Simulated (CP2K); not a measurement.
Here is a CP2K 2026.2 calculation.

The input in2au_bands.inp:

```
&GLOBAL
  PROJECT in2au_bands
  RUN_TYPE ENERGY_FORCE
  PRINT_LEVEL LOW
&END GLOBAL
&FORCE_EVAL
  METHOD QS
  STRESS_TENSOR ANALYTICAL
  &DFT
    BASIS_SET_FILE_NAME BASIS_MOLOPT_UZH
    POTENTIAL_FILE_NAME POTENTIAL_UZH
    &MGRID
      CUTOFF 600
      REL_CUTOFF 60
      NGRIDS 5
    &END MGRID
    &QS
      METHOD GPW
      EPS_DEFAULT 1.0E-10
    &END QS
    &KPOINTS
      SCHEME MONKHORST-PACK 7 7 7
      GAMMA_CENTERED T
      SYMMETRY T
      SYMMETRY_BACKEND SPGLIB
    &END KPOINTS
    &SCF
      SCF_GUESS ATOMIC
      EPS_SCF 1.0E-6
      MAX_SCF 100
      ADDED_MOS 15
      CHOLESKY OFF
      EPS_EIGVAL 1.0E-7
      &DIAGONALIZATION ON
        ALGORITHM STANDARD
      &END DIAGONALIZATION
      &MIXING ON
        METHOD BROYDEN_MIXING
        ALPHA 0.4
        BETA 1.5
        NBUFFER 8
      &END MIXING
      &SMEAR ON
        METHOD FERMI_DIRAC
        ELECTRONIC_TEMPERATURE 580.23
      &END SMEAR
    &END SCF
    &XC
      &XC_FUNCTIONAL
        &GGA_X_PBE_SOL
        &END GGA_X_PBE_SOL
        &GGA_C_PBE_SOL
        &END GGA_C_PBE_SOL
      &END XC_FUNCTIONAL
    &END XC
    &PRINT
      &KPOINTS ON
      &END KPOINTS
      &MULLIKEN ON
      &END MULLIKEN
      &MO ON
        ENERGIES T
        OCCUPATION_NUMBERS T
        &EACH
          QS_SCF 0
        &END EACH
        ADD_LAST NUMERIC
      &END MO
      &BAND_STRUCTURE
        FILE_NAME bands.bs
        ADDED_MOS 4
        &KPOINT_SET
          UNITS B_VECTOR
          NPOINTS 8
          SPECIAL_POINT GAMMA 0.00000000 0.00000000 0.00000000
          SPECIAL_POINT X 0.50000000 0.00000000 0.50000000
          SPECIAL_POINT W 0.50000000 0.25000000 0.75000000
          SPECIAL_POINT K 0.37500000 0.37500000 0.75000000
          SPECIAL_POINT GAMMA 0.00000000 0.00000000 0.00000000
          SPECIAL_POINT L 0.50000000 0.50000000 0.50000000
          SPECIAL_POINT U 0.62500000 0.25000000 0.62500000
          SPECIAL_POINT W 0.50000000 0.25000000 0.75000000
          SPECIAL_POINT L 0.50000000 0.50000000 0.50000000
          SPECIAL_POINT K 0.37500000 0.37500000 0.75000000
        &END KPOINT_SET
        &KPOINT_SET
          UNITS B_VECTOR
          NPOINTS 8
          SPECIAL_POINT U 0.62500000 0.25000000 0.62500000
          SPECIAL_POINT X 0.50000000 0.00000000 0.50000000
        &END KPOINT_SET
      &END BAND_STRUCTURE
    &END PRINT
  &END DFT
  &SUBSYS
    &CELL
      A 4.5976082913 0.0000000000 0.0000000000
      B 2.2988041456 3.9816455769 0.0000000000
      C 2.2988041456 1.3272151923 3.7539314503
      PERIODIC XYZ
    &END CELL
    &COORD
      Au  0.0000000000 0.0000000000 0.0000000000
      In  6.8964124369 3.9816455769 2.8154485877
      In  2.2988041456 1.3272151923 0.9384828626
    &END COORD
    &KIND Au
      BASIS_SET TZVP-MOLOPT-PBE-GTH-q11
      POTENTIAL GTH-PBE-q11
    &END KIND
    &KIND In
      BASIS_SET TZVP-MOLOPT-PBE-GTH-q13
      POTENTIAL GTH-PBE-q13
    &END KIND
    &PRINT
      &ATOMIC_COORDINATES ON
      &END ATOMIC_COORDINATES
      &CELL ON
      &END CELL
    &END PRINT
  &END SUBSYS
  &PRINT
    &FORCES ON
    &END FORCES
    &STRESS_TENSOR ON
    &END STRESS_TENSOR
  &END PRINT
&END FORCE_EVAL
```

Potentials or basis: POTENTIAL_UZH Au GTH-PBE-q11, In GTH-PBE-q13; TZVP-MOLOPT-PBE-GTH basis.

Run with:

```sh
$ OMP_NUM_THREADS=1 cp2k.psmp -i in2au_bands.inp -o in2au_bands.out
```

Task: Estimate the pressure.

Result: 3.1 GPa.

Task: What does it give for the band gap on the k mesh?

Result: None (metal or under the smearing width).

Task: Predict the Mulliken charges.

Result: Au -0.05; In +0.03 e.

Levels at the corners of the path, in eV from the Fermi level:
```csv
point,band 15,band 16,band 17,band 18,band 19,band 20,band 21,band 22,band 23,band 24
Γ,-4.87,-4.87,0.26,3.09,3.09,3.09,3.78,3.78,3.78,4.65
X,-5.04,-4.91,-4.32,-2.00,-2.00,-0.27,2.43,9.02,9.02,10.06
W,-5.03,-4.64,-4.00,-4.00,-2.23,3.65,3.65,5.16,5.84,8.76
K,-5.01,-4.85,-4.40,-3.44,-1.23,1.04,4.46,6.65,6.80,8.06
Γ,-4.87,-4.87,0.26,3.09,3.09,3.09,3.78,3.78,3.78,4.65
L,-4.88,-4.88,-4.74,0.81,0.81,1.80,2.74,3.64,3.64,9.33
U,-5.01,-4.85,-4.40,-3.44,-1.23,1.04,4.46,6.65,6.80,8.06
W,-5.03,-4.64,-4.00,-4.00,-2.23,3.65,3.65,5.16,5.84,8.76
L,-4.88,-4.88,-4.74,0.81,0.81,1.80,2.74,3.64,3.64,9.33
K,-5.01,-4.85,-4.40,-3.44,-1.23,1.04,4.46,6.65,6.80,8.06
U,-5.01,-4.85,-4.40,-3.44,-1.23,1.04,4.46,6.65,6.80,8.06
X,-5.04,-4.91,-4.32,-2.00,-2.00,-0.27,2.43,9.02,9.02,10.06
```

Caveat: the potentials were made for another functional, which shifts forces and pressure; spin-orbit coupling is left out, which moves the levels of the heavy elements; the basis of atomic orbitals isn't converged, which shifts pressures, moduli and gaps.

Time and hardware: the PBEsol band structure behind this (3 atoms in its input) needed 2.8 min (wall time) on one thread of Arm Neoverse V1. The host was shared with other jobs.
